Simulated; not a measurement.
# Two states of NiF₂

```xyz
6
Lattice="4.7020 0.0000 0.0000 0.0000 4.7020 0.0000 0.0000 0.0000 3.1183" Properties=species:S:1:pos:R:3 pbc="T T T"
F     1.4279    1.4279    0.0000
F     0.9230    3.7789    1.5591
F     3.2740    3.2740    0.0000
F     3.7789    0.9230    1.5591
Ni    0.0000    0.0000    0.0000
Ni    2.3510    2.3510    1.5591
```

Method: LDA, with U_eff = 6.23 eV on Ni d, V = 0.38 eV between Ni d and F p within 2.423 Å (all-electron-ortho-atomic projectors); PAW, plane waves to 420 eV, 5×5×8 Γ-centred mesh, fermi-dirac occupations (width 0.077 eV), atoms fixed.

State A: Ni5 up, Ni6 down (collinear spin). State B: Ni5 up, Ni6 up (collinear spin).

Task: Which state is lower, and how do they differ?

Result: State A is lower by 8.3 meV an atom at zero smearing.

| state | free energy (meV/atom) | largest moment in a small sphere (μB) | net moment (μB/cell) | gap on mesh (eV) | pressure (GPa) | largest force (eV/Å) |
| --- | --- | --- | --- | --- | --- | --- |
| A | 0.0 | 1.72 | 0.00 | 4.52 | -9.8 | 0.11 |
| B | 8.3 | 1.74 | 4.00 | 4.02 | -9.5 | 0.13 |

Origin: a database entry at a rescaled volume. Caveats: gaps of Fe, Co and Ni magnets come out low on these datasets; an odd or shifted mesh can miss the band edges, so this level's true gap may be smaller.

Cost: of two timed runs behind this (inputs of 6 atoms), the shorter took 49 s of wall time and the longer 63 s, on one thread (processor not recorded). The program was a development build.
